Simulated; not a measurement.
# SiO2: the cost of one run

Method: DFT, PBE, plane-wave PAW, default files, scalar-relativistic, as far as a step names no other.

**1. The starting structure**

Symmetry: Ima2, No. 46, orthorhombic system. The conventional cell has a = 9.879 Å, b = 8.516 Å, c = 5.101 Å, α = 90.00°, β = 90.00°, γ = 90.00°. Si (site symmetry 1) has 4 O at 1.60 to 1.62 Å as nearest neighbours. O (site symmetry 1) has 2 Si at 1.61 to 1.62 Å as nearest neighbours. O (site symmetry 2) has 2 Si at 1.60 Å as nearest neighbours. O (site symmetry m) has 2 Si at 1.62 Å as nearest neighbours.

Structure file:

```cif
data_structure
_symmetry_space_group_name_H-M 'P 1'
_symmetry_Int_Tables_number 1
_cell_length_a 7.0025
_cell_length_b 7.0025
_cell_length_c 7.0025
_cell_angle_alpha 90.282
_cell_angle_beta 105.096
_cell_angle_gamma 137.276
_cell_volume 214.59
loop_
_atom_site_label
_atom_site_type_symbol
_atom_site_fract_x
_atom_site_fract_y
_atom_site_fract_z
_atom_site_occupancy
Si1 Si 0.14907 0.59266 0.74242 1
Si2 Si 0.85024 0.40665 0.25758 1
Si3 Si 0.14907 0.90665 0.05640 1
Si4 Si 0.85024 0.09266 0.94360 1
O1 O 0.07824 0.35203 0.84824 1
O2 O 0.93769 0.93769 0.00000 1
O3 O 0.50379 0.85203 0.77380 1
O4 O 0.50379 0.23000 0.15176 1
O5 O 0.87752 0.22555 0.15196 1
O6 O 0.07359 0.72555 0.84804 1
O7 O 0.93769 0.43769 0.50000 1
O8 O 0.07824 0.73000 0.22620 1
```

**2. Gradients at the starting positions**

Input file input.yaml:

```yaml
crystal:
  lattice:
    - [-4.9393256506, 4.2581887039, 2.5507244675]
    - [4.9393256506, -4.2581887039, 2.5507244675]
    - [4.9393256506, 4.2581887039, -2.5507244675]
  atoms:
    - { symbol: Si, position: [0.14906601, 0.59266364, 0.74242086] }
    - { symbol: Si, position: [0.85024278, 0.40664515, 0.25757914] }
    - { symbol: Si, position: [0.14906601, 0.90664515, 0.05640237] }
    - { symbol: Si, position: [0.85024278, 0.09266364, 0.94359763] }
    - { symbol: O, position: [0.0782351, 0.35203353, 0.84823876] }
    - { symbol: O, position: [0.93768742, 0.93768742, 0.0] }
    - { symbol: O, position: [0.50379477, 0.85203353, 0.77379843] }
    - { symbol: O, position: [0.50379477, 0.22999634, 0.15176124] }
    - { symbol: O, position: [0.87751537, 0.22555494, 0.15196043] }
    - { symbol: O, position: [0.07359451, 0.72555494, 0.84803957] }
    - { symbol: O, position: [0.93768742, 0.43768742, 0.5] }
    - { symbol: O, position: [0.0782351, 0.72999634, 0.22620157] }
kpoints:
  mp_grid: { grid: [5, 5, 5] }
scf:
  occupations: { method: fermi_dirac, width: 0.02 }
hamiltonian:
  xc: pbe
  pseudopotentials: { kind: paw }
output:
  forces: true
  stress: true
  populations: true
  efg: { quadrupole_moments_barn: { O: -0.02558 }, contact_densities: true }
```

Started as:

```bash
$ dft run input.yaml --threads 1 --pin off --max-ram 2560MiB --backend cpu --events-out ev --progress --plain --runs-dir out
```

**Question.** How long does this run take on 1 thread of Arm Neoverse V1, shared host, and how much memory does it need?

About 34 s, with a peak of 0.49 GiB.
